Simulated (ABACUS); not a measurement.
Crystal: RbAu.

```
Au Rb
1.0
     4.09800    0.00000    0.00000
     0.00000    4.09800    0.00000
     0.00000    0.00000    4.09800
Au Rb
1 1
Cartesian
  0.0000 0.0000 0.0000
  2.0490 2.0490 2.0490
```

- Program: ABACUS 3.10.1
- Task: single point
- Functional: PBEsol
- Potentials or basis: PseudoDojo NC SR 0.4.1 PBEsol standard
- Cutoff: 1034 eV
- Density cutoff: 4136 eV
- Basis: plane waves
- k mesh: 7 × 7 × 7
- Occupations: fermi-dirac, width 0.05 eV
- Spin: no spin polarisation

On this cell: pressure -0.8 GPa; largest force zero by symmetry; band gap on the k mesh 1.05 eV, indirect (least direct gap 2.32 eV).

The same run follows on a disturbed copy (atoms moved at random, drawn with an rms of 0.05 Å):

```xyz
2
Lattice="4.0980 0.0000 0.0000 0.0000 4.0980 0.0000 0.0000 0.0000 4.0980" Properties=species:S:1:pos:R:3 pbc="T T T"
Au    0.0019    0.0037   -0.0042
Rb    2.0444    2.0572    2.0105
```

Question: What does the disturbed cell give?

Answer: The energy moves by +0.3 meV/atom; pressure -0.8 GPa; largest force 0.032 eV/Å; band gap on the k mesh 1.05 eV, indirect (least direct gap 2.32 eV).

Forces on the atoms (eV/Å):
```
Au  -0.006  0.004 -0.031
Rb   0.006 -0.004  0.031
```

Caveats: spin-orbit coupling is left out, which moves the levels of the heavy elements; an odd mesh through Γ misses points on the zone boundary, where band edges often lie.

Cost: of two timed runs behind this (PBEsol single point; inputs of 2 atoms), the shorter took 7 s of wall time and the longer 42 s, on 4 MPI ranks of Intel Xeon 6975P-C (Granite Rapids). Launch command: `OMP_NUM_THREADS=1 mpirun -np 4 abacus > log`. The hosts were shared, so the times are rough.
